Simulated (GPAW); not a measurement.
Here is a GPAW 26.7.0 calculation.

run.py

```python
from ase import Atoms
from ase.filters import FrechetCellFilter
from ase.io import write
from ase.optimize import BFGS
from ase.units import GPa
from gpaw import GPAW, PW

atoms = Atoms(['Cd', 'S'],
              cell=[[0.0, 2.753244, 2.753244],
                    [2.753244, 0.0, 2.753244],
                    [2.753244, 2.753244, 0.0]],
              scaled_positions=[[0.0, 0.0, 0.0],
                                [0.5, 0.5, 0.5]],
              pbc=True)

calc = GPAW(mode=PW(600),
            xc='PBE',
            kpts={'size': (8, 8, 8), 'gamma': True},
            occupations={'name': 'fermi-dirac', 'width': 0.05},
            nbands=18,
            convergence={'density': 1e-05, 'forces': 0.0001},
            maxiter=150,
            txt='gpaw.txt')
atoms.calc = calc
opt = BFGS(FrechetCellFilter(atoms, scalar_pressure=5 * GPa), trajectory='relax.traj', logfile='-')
done = opt.run(fmax=0.02, steps=60)
calc.write('gs.gpw')
write('result.traj', atoms)
print('Converged:', done)
print('Cell:', atoms.cell.cellpar().round(4))
print('Volume:', round(atoms.get_volume(), 4))
print(atoms.get_scaled_positions().round(5))
```

Potentials or basis: GPAW PAW data sets (gpaw-data 1.2.1), pw.

Command:

```console
$ OMP_NUM_THREADS=1 python run.py
```

(1) Predict the relaxed volume.

(2) What does it give for the band gap on the k mesh?

(3) What does it give for the space group after relaxing (to 0.05 Å)?

## Answers

(1) 19.47 Å³/atom.

(2) 0.23 eV, indirect (least direct gap 2.03 eV).

(3) Fm-3m (No. 225).

Caveat: the real-space grid changes only in steps as the cell moves.

The PBE cell relaxation behind this (2 atoms in its input) needed 64 s of wall time on one thread of Arm Neoverse V1. The host was shared, so the time is rough.
